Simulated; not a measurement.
# SrNi2Ge2: elastic constants, part 2 of 3

The task, for SrNi2Ge2: find the equilibrium cell, tighten the relaxation for response calculations and compute the elastic constants.

DFT PBE, scalar-relativistic, plane waves, PAW.

## 4. Relaxing to 0.001 eV/Å, with the smearing for a metal

Response functions are second derivatives at a minimum, so forces and stress are first brought close to zero on the mesh and occupations that the response runs use.

File input.yaml:

```yaml
crystal:
  lattice:
    - [-2.0991816822, 2.0991816822, 5.1750296714]
    - [2.0991816822, -2.0991816822, 5.1750296714]
    - [2.0991816822, 2.0991816822, -5.1750296714]
  atoms:
    - { symbol: Sr, position: [0.0, 0.0, 0.0] }
    - { symbol: Ni, position: [0.25, 0.75, 0.5] }
    - { symbol: Ni, position: [0.75, 0.25, 0.5] }
    - { symbol: Ge, position: [0.6413402395, 0.6413402395, 0.0] }
    - { symbol: Ge, position: [0.3586597605, 0.3586597605, 0.0] }
basis:
  ecutwfc: 420
kpoints:
  mp_grid: { grid: [12, 12, 12] }
hamiltonian:
  xc: pbe
scf:
  occupations: { method: fermi_dirac, width: 0.15 }
output:
  forces: true
  stress: true
  eigenvalues: true
relax:
  adjacent_minimum: "off"
  f_tol: 0.001
  max_steps: 60
  cell: { stress_tol: 0.01 }
```

Run with:

```
$ dft run input.yaml --threads 2 --pin off --max-ram 5120MiB --backend cpu --events-out ev --progress --plain --runs-dir out
```

The log of the run:

```text
Warning: RAYON_NUM_THREADS=2 ignored (pool sized by the plan → 2); use --threads N
basis.fft_grid_basis auto: the FFT boxes are laid along the combinations [[1, 0, 1], [0, 1, 1], [0, 0, 1]] of the cell's own vectors, 4.198, 4.198 and 5.966 Å long. The dense box has 30×30×40 points. Along the cell's own vectors, as sized, it would have 40×40×40, 1.78 times as many. Of the 16 symmetry operations that the crystal satisfies within crystal.symmetry.tolerance (time reversal apart; of a slab, those that keep its plane) the dense box along the cell's own vectors carries 16, and the one as laid loses 12 of those. basis.fft_grid_basis: typed keeps the cell's own vectors: state it where this run's energies or levels are differenced outside the engine with another run's, or held beside a run that keeps those vectors.
band count auto-derived: 46 (N_el = 74.0; filled up to band 37; 45 by the electrons, moments and atoms)
Engine: dft, x86_64-unknown-linux-gnu
Pseudopotentials: kind: paw
Pseudopotential: Sr, paw, valence charge 10, recommended cutoff 420 eV (normal), Sr.paw
Pseudopotential: Ni, paw, valence charge 18, recommended cutoff 420 eV (normal), Ni.paw
Pseudopotential: Ge, paw, valence charge 14, recommended cutoff 420 eV (normal), Ge.paw
Functional definition: PBE
  parameter kappa = 0.804
  parameter beta = 0.06672455060314922
  exchange = pbe_x(kappa = kappa, mu = beta*pi^2/3)
  correlation = pbe_c(beta = beta)
Crystal: 5 atoms, lattice volume = 91.216 Å³
Basis set: ecut = 420 eV, 1757 PW (Γ), FFT grids on a1+a3, a2+a3, a3, exchange–correlation on 60×60×80 points (8 copies of the dense FFT grid, shifted against one another)
Bands: 46, of which v1, the nominal top of the filled ones, is band 37 counted from 1 (36 counted from 0)
Symmetry: 16 space group operations
Space group: I4/mmm (ITA 139), of the structure as read, at distance tolerance 4.5e-5 Å
k-points: 163 of 1728
Non-local potential: Sr, projectors of the file, l = 0: 3, l = 1: 2, l = 2: 2
Non-local potential: Ni, projectors of the file, l = 0: 3, l = 1: 2, l = 2: 3, l = 3: 1
Non-local potential: Ge, projectors of the file, l = 0: 2, l = 1: 2, l = 2: 3, l = 3: 1
PAW form: soft (Blöchl's): semilocal exchange-correlation on the pseudo side does not see the compensation charge
PAW one-centre angular grid: Sr, 110 points (default); XC on 64 Gauss nodes
PAW one-centre angular grid: Ni, 590 points (default); XC on 64 Gauss nodes
PAW one-centre angular grid: Ge, 590 points (default); XC on 64 Gauss nodes
Initial density: superposition of atomic densities (neutral atoms: chi_scale 0, normalization atom), corrected by the library's trained network
Initial wavefunctions: pseudopotential atomic-orbital guess
Functional: x = pbe(κ = 0.804, μ = 0.2195149727645171), c = pbe(β = 0.06672455060314922)
SCF iter   1: F=—  HF=-23816.296921 eV  |F-HF|=—  |Δ(HF+E_count)|=         —  Δρ=2.05e-3  dr2=6.14e-3  ethr=1.77e-3  ⟨swp⟩=7.1  Hψ=31604  notcnv=0  defer=38
preconditioner: auto → Kerker (q_TF=auto, 2.635 Å⁻¹)  [metal: Δε(μ)=0.004 eV  Ē_g=15.981 eV  σ=0.150 eV  W_gap=0.01  n_scr=32 (ndim 8)  ℏωp=29.1 eV  f_vac=0.000  D(μ)=3.22/eV (n_scr^D=32)]
SCF iter   2: F=—  HF=-23816.302996 eV  |F-HF|=—  |Δ(HF+E_count)|=   6.07e-3  Δρ=2.15e-3  dr2=3.30e-3  ethr=8.30e-6  ⟨swp⟩=2.4  Hψ=14592  notcnv=0  defer=39
SCF iter   3: F=—  HF=-23816.302879 eV  |F-HF|=—  |Δ(HF+E_count)|=   1.17e-4  Δρ=1.17e-3  dr2=1.10e-3  ethr=4.46e-6  ⟨swp⟩=1.0  Hψ=7385  notcnv=0  defer=39
SCF iter   4: F=—  HF=-23816.302858 eV  |F-HF|=—  |Δ(HF+E_count)|=   2.10e-5  Δρ=3.98e-4  dr2=1.38e-4  ethr=1.49e-6  ⟨swp⟩=1.0  Hψ=7385  notcnv=0  defer=39
SCF iter   5: F=—  HF=-23816.302852 eV  |F-HF|=—  |Δ(HF+E_count)|=   5.60e-6  Δρ=5.54e-5  dr2=3.80e-6  ethr=1.86e-7  ⟨swp⟩=1.4  Hψ=9191  notcnv=0  defer=39
SCF iter   6: F=—  HF=-23816.302869 eV  |F-HF|=—  |Δ(HF+E_count)|=   1.68e-5  Δρ=3.56e-5  dr2=9.31e-7  ethr=5.14e-9  ⟨swp⟩=2.0  Hψ=12376  notcnv=0  defer=39
SCF iter   7: F=—  HF=-23816.302868 eV  |F-HF|=—  |Δ(HF+E_count)|=   8.95e-7  Δρ=9.75e-6  dr2=1.14e-7  ethr=1.26e-9  ⟨swp⟩=2.0  Hψ=11544  notcnv=0  defer=39
SCF iter   8: F=-23816.302868 eV  HF=-23816.302868 eV  |F-HF|=1.62e-9  |Δ(HF+E_count)|=   6.63e-8  Δρ=4.53e-6  dr2=2.57e-8  ethr=1.35e-10  ⟨swp⟩=7.8  Hψ=30638  notcnv=0
the search or the solves at the SCF's close seem to have found levels that the self-consistency loop had missed (the run counts 1). By its estimate they hold under 1e-12 electrons; where the run keeps them, the occupations were computed again with them
SCF 1 converged in 8 iterations: F = -23816.302868 eV  dr2 = 2.57e-8
relax step   1: F+E_penalty+E_count = -23816.30286797 eV  Δ(F+E_penalty+E_count) = +0.000e0 eV  max|allowed force component| = 6.743e-2 eV/Å  Δτ_max = 0.0000 Å  P = +0.121 GPa  Ω = 91.216 Å³  (8 SCF iters, dr2 threshold 1.00e-7 eV, accepted)
Crystal: 5 atoms, lattice volume = 91.091 Å³
Basis set: ecut = 420 eV, 1749 PW (Γ), FFT grids on a1+a3, a2+a3, a3, exchange–correlation on 60×60×80 points (8 copies of the dense FFT grid, shifted against one another)
Initial density: handed on by an earlier stage of this run
Initial wavefunctions: those handed on with the density
iter 1 solved again at ethr=4.29e-7 eV; its pass at ethr=3.10e-3 eV (dr2=3.17e-4 eV) is discarded
SCF iter   1: F=—  HF=-23816.303492 eV  |F-HF|=—  |Δ(HF+E_count)|=         —  Δρ=6.25e-4  dr2=3.20e-4  ethr=4.29e-7  ⟨swp⟩=2.0  Hψ=31971  notcnv=0
preconditioner: auto → Kerker (q_TF=auto, 2.635 Å⁻¹)  [metal: Δε(μ)=0.016 eV  Ē_g=15.978 eV  σ=0.150 eV  W_gap=0.03  n_scr=32 (ndim 8)  ℏωp=29.1 eV  f_vac=0.000  D(μ)=3.24/eV (n_scr^D=32)]
SCF iter   2: F=—  HF=-23816.303478 eV  |F-HF|=—  |Δ(HF+E_count)|=   1.42e-5  Δρ=2.88e-4  dr2=9.54e-5  ethr=4.29e-7  ⟨swp⟩=1.0  Hψ=7498  notcnv=0
SCF iter   3: F=—  HF=-23816.303467 eV  |F-HF|=—  |Δ(HF+E_count)|=   1.08e-5  Δρ=1.09e-4  dr2=1.87e-5  ethr=1.29e-7  ⟨swp⟩=1.0  Hψ=7506  notcnv=0
SCF iter   4: F=—  HF=-23816.303465 eV  |F-HF|=—  |Δ(HF+E_count)|=   2.53e-6  Δρ=3.92e-5  dr2=1.78e-6  ethr=2.52e-8  ⟨swp⟩=2.5  Hψ=11600  notcnv=0
iter 5 did not close the SCF: its close was put off for the readings that it lacked (scf_convergence_deferred on its scf_iter line)
SCF iter   5: F=-23816.303464 eV  HF=-23816.303464 eV  |F-HF|=3.50e-7  |Δ(HF+E_count)|=   3.78e-7  Δρ=1.51e-5  dr2=2.18e-7  ethr=2.40e-9  ⟨swp⟩=2.0  Hψ=11770  notcnv=0
SCF iter   6: F=-23816.303464 eV  HF=-23816.303464 eV  |F-HF|=1.45e-8  |Δ(HF+E_count)|=   1.08e-7  Δρ=5.48e-6  dr2=3.54e-8  ethr=2.95e-10  ⟨swp⟩=3.0  Hψ=30873  notcnv=0
SCF 2 converged in 6 iterations: F = -23816.303464 eV  dr2 = 3.54e-8
relax step   2: F+E_penalty+E_count = -23816.30346413 eV  Δ(F+E_penalty+E_count) = -5.962e-4 eV  max|allowed force component| = 3.341e-2 eV/Å  Δτ_max = 0.0064 Å  P = +0.114 GPa  Ω = 91.091 Å³  energy of the carried Pulay correction = +2.442e-5 eV  (6 SCF iters, dr2 threshold 2.84e-7 eV, accepted)
Crystal: 5 atoms, lattice volume = 91.152 Å³
iter 1 solved again at ethr=1.61e-7 eV; its pass at ethr=3.10e-3 eV (dr2=1.19e-4 eV) is discarded
SCF iter   1: F=—  HF=-23816.303637 eV  |F-HF|=—  |Δ(HF+E_count)|=         —  Δρ=3.90e-4  dr2=1.29e-4  ethr=1.61e-7  ⟨swp⟩=2.2  Hψ=31377  notcnv=0
preconditioner: auto → Kerker (q_TF=auto, 2.635 Å⁻¹)  [metal: Δε(μ)=0.015 eV  Ē_g=15.975 eV  σ=0.150 eV  W_gap=0.03  n_scr=32 (ndim 8)  ℏωp=29.1 eV  f_vac=0.000  D(μ)=3.25/eV (n_scr^D=32)]
SCF iter   2: F=—  HF=-23816.303634 eV  |F-HF|=—  |Δ(HF+E_count)|=   2.80e-6  Δρ=2.06e-4  dr2=5.04e-5  ethr=1.61e-7  ⟨swp⟩=1.0  Hψ=7498  notcnv=0
SCF iter   3: F=—  HF=-23816.303615 eV  |F-HF|=—  |Δ(HF+E_count)|=   1.88e-5  Δρ=5.58e-5  dr2=5.94e-6  ethr=6.81e-8  ⟨swp⟩=1.1  Hψ=7537  notcnv=0
SCF iter   4: F=—  HF=-23816.303615 eV  |F-HF|=—  |Δ(HF+E_count)|=   7.89e-7  Δρ=3.23e-5  dr2=8.02e-7  ethr=8.02e-9  ⟨swp⟩=1.7  Hψ=8060  notcnv=0
iter 5 did not close the SCF: its close was put off for the readings that it lacked (scf_convergence_deferred on its scf_iter line)
SCF iter   5: F=-23816.303614 eV  HF=-23816.303615 eV  |F-HF|=3.10e-8  |Δ(HF+E_count)|=   1.44e-7  Δρ=6.59e-6  dr2=5.82e-8  ethr=1.08e-9  ⟨swp⟩=2.0  Hψ=9631  notcnv=0
SCF iter   6: F=-23816.303614 eV  HF=-23816.303615 eV  |F-HF|=8.29e-9  |Δ(HF+E_count)|=   5.03e-9  Δρ=2.54e-6  dr2=8.59e-9  ethr=7.87e-11  ⟨swp⟩=3.0  Hψ=31104  notcnv=0
SCF 3 converged in 6 iterations: F = -23816.303614 eV  dr2 = 8.59e-9
relax step   3: F+E_penalty+E_count = -23816.30361450 eV  Δ(F+E_penalty+E_count) = -1.504e-4 eV  max|allowed force component| = 3.126e-3 eV/Å  Δτ_max = 0.0049 Å  P = -0.044 GPa  Ω = 91.152 Å³  energy of the carried Pulay correction = +1.251e-5 eV  (6 SCF iters, dr2 threshold 6.98e-8 eV, accepted)
Crystal: 5 atoms, lattice volume = 91.099 Å³
iter 1 solved again at ethr=2.26e-9 eV; its pass at ethr=3.10e-3 eV (dr2=1.68e-6 eV) is discarded
SCF iter   1: F=—  HF=-23816.303638 eV  |F-HF|=—  |Δ(HF+E_count)|=         —  Δρ=4.10e-5  dr2=1.40e-6  ethr=2.26e-9  ⟨swp⟩=2.0  Hψ=30887  notcnv=0
preconditioner: auto → Kerker (q_TF=auto, 2.635 Å⁻¹)  [metal: Δε(μ)=0.015 eV  Ē_g=15.978 eV  σ=0.150 eV  W_gap=0.03  n_scr=32 (ndim 8)  ℏωp=29.1 eV  f_vac=0.000  D(μ)=3.25/eV (n_scr^D=32)]
SCF iter   2: F=—  HF=-23816.303631 eV  |F-HF|=—  |Δ(HF+E_count)|=   6.83e-6  Δρ=1.66e-5  dr2=3.86e-7  ethr=1.90e-9  ⟨swp⟩=1.0  Hψ=7504  notcnv=0
SCF iter   3: F=—  HF=-23816.303631 eV  |F-HF|=—  |Δ(HF+E_count)|=   1.13e-7  Δρ=6.12e-6  dr2=6.58e-8  ethr=5.22e-10  ⟨swp⟩=2.0  Hψ=9293  notcnv=0
SCF iter   4: F=—  HF=-23816.303631 eV  |F-HF|=—  |Δ(HF+E_count)|=   1.86e-8  Δρ=3.28e-6  dr2=9.16e-9  ethr=8.89e-11  ⟨swp⟩=2.0  Hψ=12109  notcnv=0
iter 5 did not close the SCF: its close was put off for the readings that it lacked (scf_convergence_deferred on its scf_iter line)
SCF iter   5: F=-23816.303631 eV  HF=-23816.303631 eV  |F-HF|=2.36e-9  |Δ(HF+E_count)|=   1.87e-9  Δρ=1.35e-6  dr2=1.36e-9  ethr=1.24e-11  ⟨swp⟩=2.0  Hψ=10152  notcnv=0
SCF iter   6: F=-23816.303631 eV  HF=-23816.303631 eV  |F-HF|=6.91e-11  |Δ(HF+E_count)|=  6.62e-10  Δρ=4.03e-7  dr2=1.76e-10  ethr=1.84e-12  ⟨swp⟩=2.3  Hψ=26589  notcnv=0
SCF 4 converged in 6 iterations: F = -23816.303631 eV  dr2 = 1.76e-10
relax step   4: F+E_penalty+E_count = -23816.30363101 eV  Δ(F+E_penalty+E_count) = -1.652e-5 eV  max|allowed force component| = 1.961e-4 eV/Å  Δτ_max = 0.0001 Å  P = +0.006 GPa  Ω = 91.099 Å³  energy of the carried Pulay correction = +2.289e-5 eV  (6 SCF iters, dr2 threshold 5.00e-9 eV, accepted)
Initial wavefunctions: pseudopotential atomic-orbital guess (no wavefunctions were taken with the density)
iter 1 solved again at ethr=1.29e-5 eV; its pass at ethr=3.10e-3 eV (dr2=9.58e-3 eV) is discarded
SCF iter   1: F=—  HF=-23816.303607 eV  |F-HF|=—  |Δ(HF+E_count)|=         —  Δρ=1.32e-5  dr2=1.25e-7  ethr=1.29e-5  ⟨swp⟩=2.2  Hψ=46026  notcnv=0
eigensolver tolerance schedule: the retry pair's looser diagonalisation over-reported the residual by 76507.31 of it (diagonalisation noise at an unbounded share of the residual, at the tolerance the schedule requests for it); recorded, not acted on — ethr = c·dr2/N_el stays at c = 1.0e-1
preconditioner: auto → Kerker (q_TF=auto, 2.635 Å⁻¹)  [metal: Δε(μ)=0.015 eV  Ē_g=15.979 eV  σ=0.150 eV  W_gap=0.03  n_scr=32 (ndim 8)  ℏωp=29.1 eV  f_vac=0.000  D(μ)=3.25/eV (n_scr^D=32)]
SCF iter   2: F=—  HF=-23816.303606 eV  |F-HF|=—  |Δ(HF+E_count)|=   7.15e-7  Δρ=1.16e-5  dr2=7.95e-8  ethr=1.69e-10  ⟨swp⟩=4.2  Hψ=23603  notcnv=0
SCF iter   3: F=—  HF=-23816.303606 eV  |F-HF|=—  |Δ(HF+E_count)|=   6.70e-9  Δρ=5.73e-6  dr2=2.14e-8  ethr=1.07e-10  ⟨swp⟩=1.0  Hψ=7498  notcnv=0
SCF iter   4: F=—  HF=-23816.303606 eV  |F-HF|=—  |Δ(HF+E_count)|=   2.48e-9  Δρ=1.33e-6  dr2=1.68e-9  ethr=2.89e-11  ⟨swp⟩=1.0  Hψ=7498  notcnv=0
SCF iter   5: F=—  HF=-23816.303606 eV  |F-HF|=—  |Δ(HF+E_count)|=  2.04e-10  Δρ=9.52e-7  dr2=7.78e-10  ethr=2.27e-12  ⟨swp⟩=2.1  Hψ=12172  notcnv=0
SCF iter   6: F=—  HF=-23816.303606 eV  |F-HF|=—  |Δ(HF+E_count)|=  6.55e-11  Δρ=6.85e-7  dr2=4.46e-10  ethr=1.05e-12  ⟨swp⟩=1.0  Hψ=7536  notcnv=0
SCF iter   7: F=—  HF=-23816.303606 eV  |F-HF|=—  |Δ(HF+E_count)|=  8.00e-11  Δρ=4.20e-7  dr2=1.48e-10  ethr=1.00e-12  ⟨swp⟩=1.0  Hψ=7498  notcnv=0
SCF iter   8: F=—  HF=-23816.303606 eV  |F-HF|=—  |Δ(HF+E_count)|=  2.91e-11  Δρ=8.25e-8  dr2=7.43e-12  ethr=1.00e-12  ⟨swp⟩=1.0  Hψ=7500  notcnv=0
SCF iter   9: F=-23816.303606 eV  HF=-23816.303606 eV  |F-HF|=3.64e-12  |Δ(HF+E_count)|=    0.00e0  Δρ=4.07e-8  dr2=1.74e-12  ethr=1.00e-12  ⟨swp⟩=6.0  Hψ=32567  notcnv=0
SCF 5 converged in 9 iterations: F = -23816.303606 eV  dr2 = 1.74e-12
relax step   5: F+E_penalty+E_count = -23816.30360617 eV  Δ(F+E_penalty+E_count) = +2.484e-5 eV  max|allowed force component| = 1.959e-4 eV/Å  Δτ_max = 0.0000 Å  P = +0.006 GPa  Ω = 91.099 Å³  stress off target by 7.61e-3 GPa  SCF on the basis re-selected at this cell (its energy is not comparable with the rows above)  (9 SCF iters)
basis re-selected at this cell: Δ(F+E_penalty+E_count) = +2.484e-5 eV, ΔP = +0.000 GPa vs the last step (what re-selecting the basis moved, of the pressure what is left beyond the Pulay correction that the steps carried, after the strain that the cell walked since its last selection, with what the two solves' SCF thresholds leave and, on support functions, any second-order correction that the steps lacked; it is no measure of the basis error at this ecutwfc). This SCF's stress stands 7.61e-3 GPa from its target on what of the cell is left free (relax.cell.stress_tol is 1.00e-2 GPa) and its largest allowed force component is 1.96e-4 eV/Å (relax.f_tol is 1.00e-3 eV/Å): within both
SCF converged after 9 iterations
Free energy (F): -23816.303606 eV
Harris-Foulkes:  -23816.303606 eV  (|F-HF|=3.64e-12)
Internal energy: -23816.062899 eV  (E = F + TS)
E sigma→0 (E₀):  -23816.183252 eV
Entropy (-TS):   -0.240708 eV (-48.142 meV/atom)
Fermi energy:    11.869380 eV
--- Per-component energies (eV) ---
  E_band       = -1040.318457
  E_kinetic    = 1037.816095
  E_local      = -15052.713102  (includes V_loc(G=0)·N_el)
  E_nonlocal   = 2316.165344
  E_hartree    = 6449.551763
  E_xc         = -494.908157
  E_vxc        = -511.144502  (∫ρ·V_xc dr)
  E_paw        = -10000.505773  (= ΣΔE_a)
  E_vpaw       = -1729.547855  (= ΣTr[D̂ρ^β])
  E_aug_tail   = 0.001883  (compensation charges beyond the density's cutoff)
  E_ewald      = -8071.470953
  E_smearing   = -0.240708  (= −TS)
  E_closure    = 0.000000  (closes the sum)
  Σ components = -23816.303606   (vs F -23816.303606, Δ=0.00e0)
--- Forces (eV/Å), atoms counted from 1 ---
  atom   1  Sr     0.00000000     0.00000000    -0.00000000
  atom   2  Ni     0.00000000     0.00000000     0.00000000
  atom   3  Ni     0.00000000     0.00000000     0.00000000
  atom   4  Ge    -0.00000000     0.00000000     0.00019593
  atom   5  Ge    -0.00000000     0.00000000    -0.00019593
  max |Σ_I F_I| component: 7.46e-17 eV/Å
--- Stress (GPa, compression-positive) ---
        0.007607       0.000000       0.000000
        0.000000       0.007607      -0.000000
        0.000000       0.000000       0.002412
  P = ⅓ Tr σ = 0.0059 GPa (0.059 kbar)
--- Band table (eV; the first three rows and the last of 163) ---
  k-point 0: bands = ["-91.2150", "-91.2132", "-51.6553", "-51.6553", "-51.6410", "-51.6410", "-51.5789", "-51.5763", "-22.9398", "-12.3014", "-12.2783", "-12.2783", "-12.2644", "-12.2644", "-12.2474", "-12.2366", "-12.2350", "-12.2178", "-12.2069", "-5.0153", "-4.9983", "-4.9983", "1.1775", "4.4167", "7.2940", "9.0289", "9.0289", "9.3272", "9.4866", "9.7478", "9.7478", "10.3567", "10.5341", "10.7548", "10.9210", "10.9210", "10.9962", "12.9063", "14.1030", "14.1030", "15.0784", "15.6892", "16.0275", "16.7839", "18.0126", "18.6115"]
  k-point 1: bands = ["-91.2149", "-91.2132", "-51.6554", "-51.6543", "-51.6421", "-51.6410", "-51.5788", "-51.5764", "-22.9388", "-12.3015", "-12.2790", "-12.2784", "-12.2647", "-12.2640", "-12.2471", "-12.2361", "-12.2348", "-12.2177", "-12.2072", "-5.0142", "-5.0121", "-5.0079", "1.2906", "4.3845", "7.3848", "8.8773", "9.0535", "9.3845", "9.4444", "9.5026", "9.8876", "10.3360", "10.4915", "10.6000", "10.7471", "10.8734", "11.2304", "12.6139", "13.4715", "14.5950", "15.6210", "15.6811", "16.4027", "17.3659", "17.9924", "18.6009"]
  k-point 2: bands = ["-91.2148", "-91.2134", "-51.6557", "-51.6514", "-51.6450", "-51.6407", "-51.5785", "-51.5766", "-22.9360", "-12.3017", "-12.2810", "-12.2789", "-12.2655", "-12.2631", "-12.2463", "-12.2347", "-12.2341", "-12.2173", "-12.2082", "-5.0529", "-5.0340", "-5.0037", "1.6047", "4.3096", "7.5563", "8.6057", "8.8531", "9.1240", "9.4314", "9.4813", "10.1411", "10.2981", "10.3864", "10.4218", "10.6942", "10.7299", "11.3212", "12.1904", "12.7033", "15.5675", "15.8203", "16.5784", "16.9604", "17.7214", "17.8157", "17.8487"]
  k-point 162: bands = ["-91.2150", "-91.2132", "-51.6553", "-51.6553", "-51.6410", "-51.6410", "-51.5789", "-51.5763", "-22.9394", "-12.3055", "-12.2856", "-12.2856", "-12.2568", "-12.2568", "-12.2426", "-12.2393", "-12.2323", "-12.2153", "-12.2094", "-5.0620", "-4.9995", "-4.9995", "2.1535", "2.7806", "7.9146", "9.0200", "9.0200", "9.3391", "9.5104", "9.5925", "9.5925", "10.0387", "10.5347", "10.9962", "11.1009", "11.1009", "13.0209", "13.3481", "13.8738", "14.5030", "15.0671", "15.0671", "16.7281", "17.2551", "17.5104", "17.5104"]
--- Relaxed structure (4 steps of the walk, 4 accepted, 1 SCFs on fresh bases) ---
  F+E_penalty+E_count = -23816.30360617 eV   max|allowed force component| = 1.959e-4 eV/Å   (the final SCF, on the basis selected at the relaxed cell)
  cell:  # Å, volume = 91.0986 Å³
    - [-2.0973023508267983, 2.0973023508267983, 5.177614435945105]
    - [2.0973023508267983, -2.0973023508267983, 5.177614435945105]
    - [2.0973023508267983, 2.0973023508267983, -5.177614435945105]
  atoms:
    - { symbol: Sr, position: [5.028155158888721e-20, 5.028155158888709e-20, -9.296521201613638e-35] }
    - { symbol: Ni, position: [0.24999999999999992, 0.7500000000000001, 0.5000000000000001] }
    - { symbol: Ni, position: [0.7500000000000001, 0.24999999999999992, 0.5000000000000001] }
    - { symbol: Ge, position: [0.6402399715657843, 0.6402399715657843, -8.237662203884636e-36] }
    - { symbol: Ge, position: [0.3597600284342157, 0.3597600284342157, -4.249783604812241e-37] }
```

Run time: 72 s. Hardware: 2 threads of Intel Xeon Platinum 8488C (Sapphire Rapids), shared host; peak memory 0.81 GiB.

Step by step:

```
step  energy from step 1 (eV/cell)  largest force component (eV/Å)  pressure (GPa)  volume (Å³)
   1                        0.0000                          0.0674            0.12        91.22
   2                       -0.0006                          0.0334            0.11        91.09
   3                       -0.0007                          0.0031           -0.04        91.15
   4                       -0.0008                          0.0002            0.01        91.10
   5                       -0.0007                          0.0002            0.01        91.10
```

Step 1 is the start. Step 5 repeats the geometry before it on a plane-wave basis chosen anew for that cell, so its energy need not be comparable with the rows above.

Lengths and angles in the start's conventional setting:

|  | before | after | change |
| --- | --- | --- | --- |
| a (Å) | 4.198 | 4.195 | -0.1 % |
| b (Å) | 4.198 | 4.195 | -0.1 % |
| c (Å) | 10.350 | 10.355 | 0.0 % |
| volume (Å³/atom) | 18.24 | 18.22 | -0.1 % |
| shortest distance (Å) | 2.381 | 2.385 | +0.2 % |
| space group (0.01 Å) | I4/mmm | I4/mmm | same |

Forces and stress were held to the start's 16 operations: a distortion of lower symmetry was not tested.

(Part 2 of 3 ends here.)
